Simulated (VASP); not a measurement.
The system is YbPd.

```xyz
2
Lattice="3.4470 0.0000 0.0000 0.0000 3.4470 0.0000 0.0000 0.0000 3.4470" Properties=species:S:1:pos:R:3 pbc="T T T"
Pd    0.0000    0.0000    0.0000
Yb    1.7235    1.7235    1.7235
```

Base run:

* Program: VASP 6.6.1
* Functional: PBE
* Potentials or basis: VASP PAW PBE potentials, release 64 (Pd, Yb)
* Cutoff: 520 eV
* k mesh: 9 × 9 × 9
* Occupations: gaussian, width 0.1 eV
* Spin: collinear spin, typed start
* Starting moments: [1.0, 1.0] μB
* Hubbard terms: Yb f U = 3.3 eV

Its results: band gap on the k mesh 0.23 eV, indirect (least direct gap 0.33 eV); pressure 3.8 GPa; net moment 0.00 μB per cell.

**Question.** The run is repeated on the same cell with these changes: further incar settings from ALGO = Normal; EDIFF = 1e-07; NBANDS = 28 to ALGO = Fast; EDIFF = 1e-06; NBANDS = 28; moments at the start from [1.0, 1.0] to [1.5, 1.5]. What comes out?

**Answer.** Band gap on the k mesh 0.23 eV, indirect (least direct gap 0.33 eV); pressure 4.4 GPa; net moment 0.00 μB per cell.

Caveats: spin-orbit coupling is left out, which moves the levels of the heavy elements; an odd mesh through Γ misses points on the zone boundary, where band edges often lie.

Of two timed runs behind this (PBE+U single point; inputs of 2 atoms), the shorter took 5.5 min of wall time and the longer 7.3 min, on one MPI rank of Intel Xeon Platinum 8259CL (Skylake/Cascade Lake). Launch command: `mpirun -np 1 vasp_std > vasp.out`. The hosts were shared with other jobs.
